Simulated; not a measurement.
# Calculated coordination and Cl-35 quadrupole coupling for Li6VCl8

Cell: a Materials Project structure (computed, not necessarily an observed phase), taken as it stands.

Space group Fm-3m (No. 225); a = 10.2177 Å.

```
site  Wyckoff  site symmetry       x       y       z
  Li      24d           m.mm  0.2500  0.2500  0.5000
   V       4a           m-3m  0.0000  0.0000  0.0000
 Cl8      24e           4m.m  0.5000  0.7573  0.5000
 Cl9       8c           -43m  0.2500  0.2500  0.2500
```

One atom of each set is listed; the run and its k-mesh use a cell of 15 atoms with edges of 7.23, 7.23, 7.23 Å.

Method: Kohn–Sham DFT, PBE, plane waves and PAW, scalar-relativistic, collinear spin, 420 eV cutoff, Γ-centred 5×5×5 k-points, Fermi–Dirac smearing 0.02 eV. Start moments as typed (μB): 3 on each V, none on the rest.

Q(Cl-35) = -81.12 mb.

(1) Rank these Cl sites by |C_Q|, smallest first.
A. Cl9: 6 Li at 2.55 Å
B. Cl8: 1 V at 2.48 Å, 4 Li at 2.56 Å

## Answers

(1) A (0 MHz, η = –), B (5.22 MHz, η = 0.00).

An axis of threefold or higher order runs through Cl8, so V_zz lies along it and η is zero. Cl9 sits on a cubic site, where every gradient vanishes.

All moments are parallel here, as the start or the cell imposes; many such compounds order antiparallel, where fields and spin densities carried over to other atoms largely cancel. The magnetic order is the one that the run reached from its start moments, not necessarily the measured one.

Cost: the run behind this (15 atoms in its input) took 51 s of wall time on one thread of Intel Xeon Platinum 8488C (Sapphire Rapids). The command was `dft run input.yaml --threads 1 --pin off --max-ram 2560MiB --backend cpu --events-out ev --progress --plain --runs-dir out`. The host was shared, and the program was a development build.
